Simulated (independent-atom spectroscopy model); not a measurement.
Calculated for a thin film: kinematic factor at the mean atomic weight, Rutherford cross section in the laboratory frame with L'Ecuyer screening, area = atoms × cross section. Energy loss, isotope splitting and nuclear resonances are left out, resolution is ideal, and atoms about as light as the ion give no peak. Conditions: 2 MeV ⁴He ions, scattering angle 120°.

Task: Which composition gives this spectrum?

```csv
energy (keV),relative intensity
1354,35.6
1469,57.5
1607,100.0
```

In this model the signal per atom, relative to the largest, is 0.356 for the peak at 1354, 0.575 for the peak at 1469, 1.00 for the peak at 1607.

A. K₂Mn₃P₂
B. KMnP
C. K₂Mn₂P
D. K₂Mn₃P

Result: B. Assignments: 1354 P, 1469 K, 1607 Mn. Intensity over signal per atom gives P 35.6/0.356 ≈ 100, K 57.5/0.575 ≈ 100, Mn 100.0/1.00 ≈ 100, in the ratio 1 : 1 : 1.
